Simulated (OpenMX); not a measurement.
# Zr (P6_3/mmc) in OpenMX: reference runs

How does Zr come out in PBE? The cell is run as given and disturbed.

Program: OpenMX 3.8.5. These are calculated values, not measurements. Logs are shortened: lines on timing, memory, paths and dates and some standing lists are left out, and cuts for length are marked.

**1. Starting point**

It takes space group P6_3/mmc (No. 194, hexagonal). Conventional cell: a = 3.232 Å, b = 3.232 Å, c = 5.147 Å, α = 90.00°, β = 90.00°, γ = 120.00°. Zr (site symmetry -6m2) has 12 Zr at 3.18 to 3.23 Å as nearest neighbours.

**2. Single point, PBE**

Zr.dat reads:

```
System.CurrrentDirectory             ./
System.Name                          Zr
DATA.PATH                            ./DFT_DATA13
level.of.stdout                      1
level.of.fileout                     0
Species.Number                       1
<Definition.of.Atomic.Species
  Zr  Zr7.0-s3p2d2           Zr_PBE13
Definition.of.Atomic.Species>

Atoms.Number                         2
Atoms.SpeciesAndCoordinates.Unit     FRAC
<Atoms.SpeciesAndCoordinates
    1  Zr    0.6666666667    0.3333333333    0.7500000000   6.000  6.000
    2  Zr    0.3333333333    0.6666666667    0.2500000000   6.000  6.000
Atoms.SpeciesAndCoordinates>

Atoms.UnitVectors.Unit               Ang
<Atoms.UnitVectors
     3.2320000000    0.0000000000    0.0000000000
    -1.6160000000    2.7989941050    0.0000000000
     0.0000000000    0.0000000000    5.1470000000
Atoms.UnitVectors>

scf.XcType                           GGA-PBE
scf.SpinPolarization                 off
scf.ElectronicTemperature            580.226
scf.energycutoff                     350.0
scf.maxIter                          100
scf.EigenvalueSolver                 band
scf.Kgrid                            9 9 5
scf.Mixing.Type                      rmm-diisk
scf.Init.Mixing.Weight               0.05
scf.Min.Mixing.Weight                0.001
scf.Max.Mixing.Weight                0.3
scf.Mixing.History                   25
scf.Mixing.StartPulay                8
scf.criterion                        1.0e-8
scf.stress.tensor                    on
MD.Type                              nomd
```

Potentials or basis: OpenMX 2013 PBE set, Zr7.0-s3p2d2, grid cutoff 350 Ry.

Run with:

```
$ openmx Zr.dat -nt 1 > Zr.std
```

Zr.out:

```text
Required cutoff energy (Ryd) for 3D-grids = 350.0000
      Used cutoff energy (Ryd) for 3D-grids = 361.2419, 361.2419, 327.1672
  Num. of grids of a-, b-, and c-axes = 32, 32, 56

  Num.Grid1.    32
  Num.Grid2.    32
  Num.Grid3.    56

  Cell_Volume =    314.212900326806 (Bohr^3)
  GridVol     =      0.005479438133 (Bohr^3)
  Cell vectors (bohr) of the grid cell (gtv)
    gtv_a =  0.190862324846,  0.000000000000,  0.000000000000
    gtv_b = -0.095431162423,  0.165291621941,  0.000000000000
    gtv_c =  0.000000000000,  0.000000000000,  0.173686065415
    |gtv_a| =  0.190862324846
    |gtv_b| =  0.190862324845
    |gtv_c| =  0.173686065415

***********************************************************

***********************************************************
                  SCF history at MD= 1
***********************************************************

   SCF=   1  NormRD=  1.000000000000  Uele= -23.878803474315
   SCF=   2  NormRD=  0.352942122424  Uele= -23.897753241290
   SCF=   3  NormRD=  0.331869610174  Uele= -23.914484883728
   SCF=   4  NormRD=  0.228469287264  Uele= -23.995973823796
   SCF=   5  NormRD=  0.158689393509  Uele= -24.046766497697
   SCF=   6  NormRD=  0.111103550739  Uele= -24.078422689408
   SCF=   7  NormRD=  0.078316342887  Uele= -24.098164060553
   SCF=   8  NormRD=  0.055511441804  Uele= -24.110489903741
   SCF=   9  NormRD=  0.002459497180  Uele= -24.132111657139
   SCF=  10  NormRD=  0.000225948743  Uele= -24.131372038035
   SCF=  11  NormRD=  0.000010364801  Uele= -24.131366500935
   SCF=  12  NormRD=  0.000001332839  Uele= -24.131363252867
   SCF=  13  NormRD=  0.000000179659  Uele= -24.131363236547
   SCF=  14  NormRD=  0.000000275512  Uele= -24.131363358925
   SCF=  15  NormRD=  0.000000027285  Uele= -24.131363359973

***********************************************************
        Total energy (Hartree) at MD = 1
***********************************************************

  Uele.        -24.131363359973

  Ukin.         29.058756537749
  UH0.       -1083.583627388262
  UH1.           0.003935273612
  Una.         -53.092283034764
  Unl.          16.331132131636
  Uxc0.         -7.669091350530
  Uxc1.         -7.669091350530
  Ucore.      1009.808980848678
  Uhub.          0.000000000000
  Ucs.           0.000000000000
  Uzs.           0.000000000000
  Uzo.           0.000000000000
  Uef.           0.000000000000
  UvdW           0.000000000000
  Utot.        -96.811288332412

  Note:
[... 19 lines left out ...]
  (see also PRB 72, 045121(2005) for the energy contributions)

  Chemical potential (Hartree)      -0.194285380966

***********************************************************
           Eigenvalues (Hartree) of SCF KS-eq.
***********************************************************

   Chemical Potential (Hatree) =  -0.19428538096626
   Number of States            =  24.00000000000010
   Eigenvalues
              Up-spin           Down-spin

   kloop=0
   k1=  -0.44444 k2=  -0.44445 k3=  -0.40000

    1   -1.97935162575081  -1.97935162575081
    2   -1.97884626069247  -1.97884626069247
    3   -1.19525653353754  -1.19525653353754
    4   -1.19312225658044  -1.19312225658044
    5   -1.17608961898210  -1.17608961898210
    6   -1.17289285239039  -1.17289285239039
[... 12 lines left out ...]
   19    0.01700349583129   0.01700349583129
   20    0.03819226859399   0.03819226859399
   [... 18 higher levels ...]

   kloop=1
   k1=  -0.44444 k2=  -0.44445 k3=  -0.20000

    1   -1.97975165164735  -1.97975165164735
    2   -1.97842925354287  -1.97842925354287
    3   -1.19390684769347  -1.19390684769347
    4   -1.18853442248019  -1.18853442248019
    5   -1.17991612846228  -1.17991612846228
    6   -1.17467588743036  -1.17467588743036
[... 12 lines left out ...]
   19    0.02354934940589   0.02354934940589
   20    0.05652754079763   0.05652754079763
   [... 18 higher levels ...]

   [... 200 further k-points ...]

   kloop=202
   k1=   0.00000 k2=  -0.00000 k3=   0.00000

    1   -1.98551327064551  -1.98551327064551
    2   -1.97946991431977  -1.97946991431977
    3   -1.19922011606490  -1.19922011606490
    4   -1.16676243224408  -1.16676243224408
    5   -1.16668327888215  -1.16668327888215
    6   -1.16270870574245  -1.16270870574245
[... 12 lines left out ...]
   19   -0.03061100902546  -0.03061100902546
   20   -0.03053812160180  -0.03053812160180
   [... 18 higher levels ...]

***********************************************************
                   Mulliken populations
***********************************************************

  Total spin moment (muB)   0.000000000

                    Up spin      Down spin     Sum           Diff
      1   Zr      6.000000008  6.000000008  12.000000017   0.000000000
      2   Zr      5.999999992  5.999999992  11.999999983   0.000000000

 Sum of MulP: up   =    12.00000 down          =    12.00000
              total=    24.00000 ideal(neutral)=    24.00000

  Decomposed Mulliken populations

    1   Zr          Up spin      Down spin     Sum           Diff
            multiple
  s           0    1.001752276  1.001752276   2.003504552   0.000000000
   sum over m      1.001752276  1.001752276   2.003504552   0.000000000
  s           1    0.338224297  0.338224297   0.676448593   0.000000000
   sum over m      0.338224297  0.338224297   0.676448593   0.000000000
  s           2    0.006329250  0.006329250   0.012658499   0.000000000
   sum over m      0.006329250  0.006329250   0.012658499   0.000000000
   sum over m+mul  1.346305822  1.346305822   2.692611645   0.000000000
  px          0    1.001793583  1.001793583   2.003587166   0.000000000
  py          0    1.001773647  1.001773647   2.003547293   0.000000000
  pz          0    1.001215049  1.001215049   2.002430098   0.000000000
   sum over m      3.004782278  3.004782278   6.009564557   0.000000000
  px          1    0.113527445  0.113527445   0.227054890   0.000000000
  py          1    0.113653217  0.113653217   0.227306434   0.000000000
  pz          1    0.096497597  0.096497597   0.192995194   0.000000000
   sum over m      0.323678259  0.323678259   0.647356518   0.000000000
   sum over m+mul  3.328460538  3.328460538   6.656921075   0.000000000
  d3z^2-r^2   0    0.296685007  0.296685007   0.593370013   0.000000000
  dx^2-y^2    0    0.284407137  0.284407137   0.568814274   0.000000000
  dxy         0    0.285118780  0.285118780   0.570237560   0.000000000
  dxz         0    0.241635631  0.241635631   0.483271262   0.000000000
  dyz         0    0.241580662  0.241580662   0.483161325   0.000000000
   sum over m      1.349427217  1.349427217   2.698854433   0.000000000
  d3z^2-r^2   1   -0.007247204 -0.007247204  -0.014494408   0.000000000
  dx^2-y^2    1   -0.005029080 -0.005029080  -0.010058159   0.000000000
  dxy         1   -0.004997353 -0.004997353  -0.009994705   0.000000000
  dxz         1   -0.003455987 -0.003455987  -0.006911973   0.000000000
  dyz         1   -0.003463945 -0.003463945  -0.006927891   0.000000000
   sum over m     -0.024193568 -0.024193568  -0.048387136   0.000000000
   sum over m+mul  1.325233649  1.325233649   2.650467297   0.000000000

    2   Zr          Up spin      Down spin     Sum           Diff
            multiple
  s           0    1.001752276  1.001752276   2.003504552   0.000000000
   sum over m      1.001752276  1.001752276   2.003504552   0.000000000
  s           1    0.338224296  0.338224296   0.676448592   0.000000000
   sum over m      0.338224296  0.338224296   0.676448592   0.000000000
  s           2    0.006329250  0.006329250   0.012658499   0.000000000
   sum over m      0.006329250  0.006329250   0.012658499   0.000000000
   sum over m+mul  1.346305822  1.346305822   2.692611643   0.000000000
  px          0    1.001793583  1.001793583   2.003587166   0.000000000
  py          0    1.001773647  1.001773647   2.003547293   0.000000000
  pz          0    1.001215049  1.001215049   2.002430098   0.000000000
   sum over m      3.004782279  3.004782279   6.009564557   0.000000000
  px          1    0.113527444  0.113527444   0.227054887   0.000000000
  py          1    0.113653216  0.113653216   0.227306432   0.000000000
  pz          1    0.096497597  0.096497597   0.192995194   0.000000000
   sum over m      0.323678257  0.323678257   0.647356513   0.000000000
   sum over m+mul  3.328460535  3.328460535   6.656921070   0.000000000
  d3z^2-r^2   0    0.296685004  0.296685004   0.593370007   0.000000000
  dx^2-y^2    0    0.284407134  0.284407134   0.568814267   0.000000000
  dxy         0    0.285118776  0.285118776   0.570237553   0.000000000
  dxz         0    0.241635629  0.241635629   0.483271258   0.000000000
  dyz         0    0.241580660  0.241580660   0.483161321   0.000000000
   sum over m      1.349427203  1.349427203   2.698854405   0.000000000
  d3z^2-r^2   1   -0.007247204 -0.007247204  -0.014494407   0.000000000
  dx^2-y^2    1   -0.005029079 -0.005029079  -0.010058159   0.000000000
  dxy         1   -0.004997353 -0.004997353  -0.009994705   0.000000000
  dxz         1   -0.003455987 -0.003455987  -0.006911973   0.000000000
  dyz         1   -0.003463945 -0.003463945  -0.006927891   0.000000000
   sum over m     -0.024193568 -0.024193568  -0.048387136   0.000000000
   sum over m+mul  1.325233635  1.325233635   2.650467270   0.000000000

***********************************************************
       xyz-coordinates (Ang) and forces (Hartree/Bohr)
***********************************************************

<coordinates.forces
  2
    1    Zr     1.61600   0.93300   3.86025   0.000056501432 -0.000085204634  0.000000001248
    2    Zr    -0.00000   1.86600   1.28675  -0.000056501431  0.000085204633 -0.000000001248
coordinates.forces>

***********************************************************
       Fractional coordinates of the final structure
***********************************************************

     1     Zr     0.66666666670000   0.33333333330000   0.75000000000000
     2     Zr     0.33333333330000   0.66666666670000   0.25000000000000
```

Wall time 92 s (1 thread of Arm Neoverse N1, shared host); peak memory 0.53 GiB.

Results:

```yaml
Free_energy: -2634.3850 eV
Pressure: 1.4 GPa
Largest_force: 0.005 eV/Å
Band_gap_on_the_k_mesh: none (metal or under the smearing width)
```

Forces in eV/Å, atoms in the order of the input:
```
Zr   0.003 -0.004  0.000
Zr  -0.003  0.004  0.000
```

Caveat: the basis of atomic orbitals isn't converged, which shifts pressures, moduli and gaps.

**3. Single point, PBE (atoms moved at random, drawn with an rms of 0.05 Å)**

Zr.dat: that of step 2 with these lines changed.

```diff
@@ -13,4 +13,4 @@
 <Atoms.SpeciesAndCoordinates
-    1  Zr    0.6666666667    0.3333333333    0.7500000000   6.000  6.000
-    2  Zr    0.3333333333    0.6666666667    0.2500000000   6.000  6.000
+    1  Zr    0.6621390000    0.3386440000    0.7491820000   6.000  6.000
+    2  Zr    0.3471260000    0.6825800000    0.2445790000   6.000  6.000
 Atoms.SpeciesAndCoordinates>
```

Potentials or basis: OpenMX 2013 PBE set, Zr7.0-s3p2d2, grid cutoff 350 Ry.

Run with:

```
$ openmx Zr.dat -nt 1 > Zr.std
```

Wall time 1.7 min (1 thread of Arm Neoverse N1, shared host); peak memory 0.53 GiB.

It converged, with:

```yaml
Free_energy: -2634.3825 eV
Pressure: 1.4 GPa
Largest_force: 0.128 eV/Å
Band_gap_on_the_k_mesh: none (metal or under the smearing width)
```

Forces in eV/Å, atoms in the order of the input:
```
Zr   0.041  0.024 -0.119
Zr  -0.034 -0.024  0.118
```

Levels at points of the mesh, in eV from the Fermi level:
| k point | band 8 | band 9 | band 10 | band 11 | band 12 | band 13 | band 14 | band 15 | band 16 | band 17 |
| --- | --- | --- | --- | --- | --- | --- | --- | --- | --- | --- |
| (0.00, 0.00, 0.00) | -26.32 | -5.71 | -3.08 | 0.81 | 0.88 | 0.97 | 1.14 | 1.53 | 1.59 | 2.02 |

Caveat: the basis of atomic orbitals isn't converged, which shifts pressures, moduli and gaps.
